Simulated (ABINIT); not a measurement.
A run of ABINIT 10.8.3 (patched build) is set up as follows.

The input run.abi:

```
# Datasets: ground state, then fixed potential
ndtset 2

# Pseudopotentials
pp_dirpath "./"
pseudos "Bi.GGA_PBE-JTH.xml, Te.GGA_PBE-JTH.xml, Se.GGA_PBE-JTH.xml"

# Structure
acell 10.8756930859 10.8756930859 10.8756930859 Angstrom
rprim
     0.1986971078     0.1147178287     0.9733238306
    -0.1986971078     0.1147178287     0.9733238306
     0.0000000000    -0.2294356574     0.9733238306
ntypat 3
znucl 83 52 34
natom 5
typat 1 1 2 2 3
xcart
     0.0000000000     0.0000000000    23.5077759156
     0.0000000000     0.0000000000    36.5037157145
     0.0000000000     0.0000000000    46.8332603240
     0.0000000000     0.0000000000    13.1782313060
     0.0000000000     0.0000000000     0.0000000000

# Plane-wave basis
ecut 26.0
pawecutdg 48.0

# Exchange and correlation
ixc -497498
usekden 1
pawxcdev 0

# Bands and occupations
occopt 3
tsmear 0.05 eV

# SCF cycle
nstep 100

# Output
iomode 3
prtwf 0
prteig 0
prtebands 0
enunit 1
prtden1 1
prtkden1 1
prtvha1 1
prtvclmb1 1
prtpot1 1

# Dataset 1
kptopt1 1
ngkpt1 6 6 6
nshiftk1 1
shiftk1 0.0 0.0 0.0
nband1 29
tolvrs1 1.0e-7

# Dataset 2: bands along G-L-B1
iscf2 -2
getden2 1
getkden2 1
nband2 35
nbdbuf2 4
tolwfr2 1.0e-11
kptopt2 -2
ndivsm2 6
prteig2 1
prtvol2 -3
kptbounds2
     0.0000000000     0.0000000000     0.0000000000
     0.5000000000     0.0000000000     0.0000000000
     0.5000000000     0.1759276236    -0.1759276236
```

Potentials or basis: JTH PAW PBE v2.0.

Command:

```sh
$ mpirun --bind-to none -np 4 abinit run.abi > log 2>&1
```

**Question.** Predict the band gap along the path.

**Answer.** 0.73 eV, direct.

**Question.** Predict the pressure.

**Answer.** -0.1 GPa.

**Question.** Predict the band gap on the k mesh.

**Answer.** 0.73 eV, direct.

**Question.** Estimate the largest force.

**Answer.** 0.035 eV/Å.

Levels at the corners of the path, in eV from the valence-band top:
```tsv
point	band 21	band 22	band 23	band 24	band 25	band 26	band 27	band 28
Γ	-1.12	-0.72	-0.72	0.00	0.73	1.51	1.51	2.45
L	-2.30	-1.67	-0.95	-0.57	1.33	2.15	3.10	3.38
B1	-2.40	-1.57	-0.82	-0.61	1.83	2.54	3.12	3.73
```

Caveat: the PAW data sets were made with another functional, which shifts forces and pressure a little; spin-orbit coupling is left out, which as a rule narrows the gap of such compounds by several tenths of an eV. r2SCAN opens gaps a little over a GGA but as a rule still falls short of measured ones.

Run time: the r2SCAN band structure behind this (5 atoms in its input) needed 35 min of wall time on 4 MPI ranks of Arm Neoverse V2. The host was shared with other jobs.
